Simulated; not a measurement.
# Band alignment of van der Waals layers

Plane-wave DFT, PBE (D3 dispersion in the geometry where needed), scalar-relativistic PAW potentials, cutoff 420 eV, no spin-orbit coupling; no spin polarisation. Each layer was relaxed alone in vacuum; layers built from a prototype may never have been made or may have a lower form. Levels count down from the vacuum level.

| layer | valence top (eV) | conduction bottom (eV) |
| --- | --- | --- |
| PtSe₂ (P-3m1 as a slab) | 5.65 | 4.29 |
| ZrS₂ (P-3m1 as a slab) | 6.40 | 5.30 |
| GaS (P-3m1 as a slab) | 6.23 | 3.77 |
| P (Pmna as a slab) | 4.92 | 4.19 |

Question: Line the vacuum levels up. What type is each pair, where do electrons and holes collect, and what gap is left across the pair?

Answer:
| pair | type | electrons | holes | highest valence top to lowest conduction bottom (eV) |
| --- | --- | --- | --- | --- |
| PtSe₂ / ZrS₂ | II (staggered) | ZrS₂ | PtSe₂ | 0.35 |
| PtSe₂ / GaS | I (straddling) | PtSe₂ | PtSe₂ | 1.36 |
| PtSe₂ / P | II (staggered), close call | PtSe₂ | P | 0.63 |
| ZrS₂ / GaS | II (staggered), close call | ZrS₂ | GaS | 0.93 |
| ZrS₂ / P | III (broken) | ZrS₂ | P | -0.38 |
| GaS / P | I (straddling) | P | P | 0.73 |

Electrons fall to the conduction band that lies deepest under vacuum, holes rise to the shallowest valence band. Type II parts the carriers (detectors, tunnel transistors once the gap left is small), type I gathers them (emitters), and in type III charge moves over until a dipole builds up, so the rule fails there. It holds best for weak coupling; no stack was computed, and quasiparticle corrections widen the gap of a free layer by about 1 eV or more. That can turn type III into II. A close call has an offset or a gap across the pair under 0.1 eV in size, or puts a carrier in the layer whose edges move out most (as a rule the one with the wider gap) by a margin that the corrections can undo; such pairs can change type.

Spin-orbit coupling, left out, can lift the valence top by a tenth of an eV or more in selenides, tellurides and layers of other heavy elements.

Cost: about 5.3 core-minutes for the runs cited, on Arm Neoverse V2, Intel Xeon Processor @ 2.70GHz (shared hosts).